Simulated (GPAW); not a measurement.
Runs of GPAW 26.7.0 on InP. The structure is hexagonal, space group P6_3mc (No. 186). Conventional cell: a = 4.168 Å, b = 4.168 Å, c = 6.840 Å, α = 90.00°, β = 90.00°, γ = 120.00°. Around In (site symmetry 3m) lie 4 P at 2.55 to 2.56 Å. P (site symmetry 3m) has 4 In at 2.55 to 2.56 Å as nearest neighbours. Measurements of this composition are mostly on another form, of space group No. 216.

```csv
task,level,potentials or basis,smearing,response ecut,maxiter,response k mesh,response bands,kernels,gap on the mesh (eV),pressure (GPa)
dielectric tensor,PBEsol,"PAW data sets generated in the run's folder for this functional, pw",fermi-dirac 0.001 eV,80 eV,150,13 × 13 × 7,58,"["RPA", "LR0.1", "ALDA_X"]",0.55,-
dielectric tensor,LDA,"the program's PAW data sets (release 1.2.1) made for this functional, pw",fermi-dirac 0.001 eV,80 eV,150,13 × 13 × 7,58,"["RPA", "LR0.2", "LR0.1"]",0.41,-
single point,LDA,"the program's PAW data sets (release 1.2.1) made for this functional, pw",fermi-dirac 0.05 eV,-,120,-,-,-,0.41,(a)
single point,PBEsol,"PAW data sets generated in the run's folder for this functional, pw",fermi-dirac 0.05 eV,-,120,-,-,-,0.55,-2.2
```

Alike in all rows: no spin polarisation; cell as given; k mesh 6 × 6 × 3; cutoff (eV) 450.

Q: Estimate the missing entries.

A: (a) -4.0.

Caveats: spin-orbit coupling is left out, which moves the levels of the heavy elements; the dielectric constant isn't converged in the k mesh (some runs); the gap is small at this level, which inflates the dielectric constant (some runs); the long-wavelength limit can be off by a per cent or two (some runs); an odd mesh through Γ misses points on the zone boundary, where band edges often lie (some runs); the cutoff is short for stress and forces, so pressures can be off by a GPa or more (some runs).

A k mesh can miss the band edges, and the runs leave out spin-orbit coupling on In.

Timing: 4 timed runs behind this (inputs of 4 atoms) needed 22 s to 13 min of wall time each, on one thread of various Arm Neoverse and Intel Xeon processors. Among them: LDA single point, 22 s; PBEsol single point, 26 s. This isn't a like-for-like benchmark. The hosts were shared, so the times are rough.
